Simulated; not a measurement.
## In under changes of volume

One of the cells (26.144 Å³/atom); the others are scaled copies at fixed shape and fractional positions:

```xyz
1
Lattice="-1.6255 1.6255 2.4737 1.6255 -1.6255 2.4737 1.6255 1.6255 -2.4737" Properties=species:S:1:pos:R:3 pbc="T T T"
In    0.0000    0.0000    0.0000
```

| Quantity | Value |
| --- | --- |
| Program | unnamed code |
| Functional | r2SCAN |
| Dispersion | D3(BJ)+ATM |
| Potentials or basis | all-electron LAPW, scalar-relativistic |
| Cutoff | 165 eV (chosen from the basis error) |
| Basis error allowed | 0.002 eV/atom |
| k mesh | 11 × 11 × 11 |
| Occupations | tetrahedron |
| Spin | no spin polarisation |

| volume (Å³/atom) | energy over the lowest point (meV/atom) | pressure (GPa) |
| --- | --- | --- |
| 24.575 | 7.91 | 2.6 |
| 25.098 | 2.21 | 1.4 |
| 25.621 | 0.00 | 0.4 |
| 26.144 | 0.98 | -0.5 |
| 26.666 | ? | ? |
| 27.189 | 11.03 | -2.0 |
| 27.712 | 18.92 | -2.6 |

Task: What does the run at 26.666 Å³/atom give?

Result: Energy over the lowest point 4.81 meV/atom; pressure -1.3 GPa.

Worked out: A Birch-Murnaghan fit of order 3 (a polynomial in V^(-2/3)) to the other rows has its minimum at 25.69 Å³/atom with B0 = V·E''(V) = 47 GPa and B' = 6.7 at fixed shape and positions, which overstates the stiffness. It gives 4.85 meV/atom at 26.666 Å³/atom, against the run's 4.81, and -dE/dV = -1.5 GPa, against -1.3.

Energies are extrapolated to zero smearing.

Caveats: pairwise dispersion overbinds metals, which lowers pressure and volume; with tetrahedron occupations forces and stress needn't match the slope of the energy.

Cost: 7 timed runs behind this needed 7.8 to 8.8 s of wall time each (median 8.4 s), on one thread of Arm Neoverse V1. Launch command: `dft run input.yaml --threads 1 --pin off --max-ram 2560MiB --backend cpu --events-out ev --progress --plain --runs-dir out`. The hosts were shared, and the program was a development build.
